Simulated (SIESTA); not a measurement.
The system is ZrNbCN.

```
Nb Zr N C
1.0
     1.61401    0.93185    5.30241
    -1.61401    0.93185    5.30241
     0.00000   -1.86370    5.30241
Nb Zr N C
1 1 1 1
Direct
  0.25322 0.25322 0.25322
  0.74765 0.74765 0.74765
  0.50240 0.50240 0.50240
  0.99672 0.99672 0.99672
```

The cell comes from a database or a generator and needn't be the stable form of this composition.

| Property | Result |
| --- | --- |
| Program | SIESTA 5.4.2 |
| Task | single point |
| Functional | PBEsol |
| Potentials or basis | PseudoDojo 0.4 standard (PBEsol files) |
| Basis | DZP (energy shift 0.003 Ry; two zetas on semicore shells) |
| Grid cutoff | 800 Ry |
| Energy shift | 0.003 Ry |
| k mesh | 10 × 10 × 10 |
| Occupations | fermi-dirac, width 0.05 eV |
| Spin | no spin polarisation |

On this cell: pressure -6.8 GPa; largest force 0.057 eV/Å; band gap on the k mesh none (metal or under the smearing width).

The same run follows on a disturbed copy (atoms moved at random, drawn with an rms of 0.05 Å):

```xyz
4
Lattice="1.6140 0.9318 5.3024 -1.6140 0.9318 5.3024 0.0000 -1.8637 5.3024" Properties=species:S:1:pos:R:3 pbc="T T T"
Nb   -0.0177    0.0007    4.0374
Zr    0.0287   -0.0047   11.8594
N    -0.0407    0.0091    8.0530
C     0.0165   -0.0173   15.8879
```

Problem. What does the disturbed cell give?

Solution. The energy (extrapolated to zero smearing) moves by +16.3 meV/atom; pressure -5.8 GPa; largest force 1.140 eV/Å; band gap on the k mesh none (metal or under the smearing width).

Forces on the atoms (eV/Å):
```
Nb   0.092 -0.076  0.026
Zr  -0.260 -0.073  1.107
N    0.375 -0.108 -0.712
C   -0.208  0.257 -0.422
```

Stress tensor (GPa, compression positive):
```
-6.18 -0.48 -1.40
-0.48 -6.29  0.22
-1.40  0.22 -4.98
```

Caveats: the basis of atomic orbitals isn't converged, which shifts pressures, moduli and gaps.

Timing: of two timed runs behind this (PBEsol single point; inputs of 4 atoms), the shorter took 9.4 min of wall time and the longer 10 min, on one thread of Intel Xeon 6975P-C (Granite Rapids). Launch command of the longer: `siesta < ZrNbCN.fdf > ZrNbCN.out 2>&1`. The hosts were shared with other jobs, which can slow a run.
